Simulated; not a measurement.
# Zn3Cd under changes of volume

One of the cells (16.295 Å³/atom); the others are scaled copies at fixed shape and fractional positions:

```xyz
4
Lattice="-2.0144 2.0144 4.0157 2.0144 -2.0144 4.0157 2.0144 2.0144 -4.0157" Properties=species:S:1:pos:R:3 pbc="T T T"
Cd    0.0000    0.0000    0.0000
Zn    0.0000    0.0000    4.0157
Zn    2.0144    0.0000    2.0079
Zn    0.0000    2.0144    2.0079
```

The cell comes from a database or a generator and needn't be the stable form of this composition.

```yaml
Program: an electronic-structure code
Functional: PBE
Potentials_or_basis: built-in PAW
Cutoff: "420 eV (not typed: the program's choice for these potentials)"
k_mesh: 9 × 9 × 9
Occupations: fermi-dirac, width 0.05 eV
Spin: no spin polarisation
```

```csv
volume (Å³/atom),energy over the lowest point (meV/atom),pressure (GPa)
15.318,?,?
15.644,32.75,7.3
15.969,19.71,5.5
16.295,10.30,3.8
16.621,4.12,2.3
16.947,0.79,1.0
17.273,0.00,-0.2
```

**Question.** What does the run at 15.318 Å³/atom give?

**Answer.** Energy over the lowest point 49.84 meV/atom; pressure 9.5 GPa.

Worked out: A Birch-Murnaghan fit of order 3 (a polynomial in V^(-2/3)) to the other rows has its minimum at 17.22 Å³/atom with B0 = V·E''(V) = 59 GPa and B' = 5.6 at fixed shape and positions, which overstates the stiffness. It gives 49.97 meV/atom at 15.318 Å³/atom, against the run's 49.84, and -dE/dV = 9.6 GPa, against 9.5.

Energies are extrapolated to zero smearing.

Run times: 7 timed runs behind this (PBE single point; inputs of 4 atoms) took 4.6 to 6.9 s of wall time each (median 6.2 s), on 2 threads of Arm Neoverse V1. Launch command: `dft run input.yaml --threads 2 --pin off --max-ram 5120MiB --backend cpu --events-out ev --progress --plain --runs-dir out`. The hosts were shared, so the times are rough. The program was a development build.
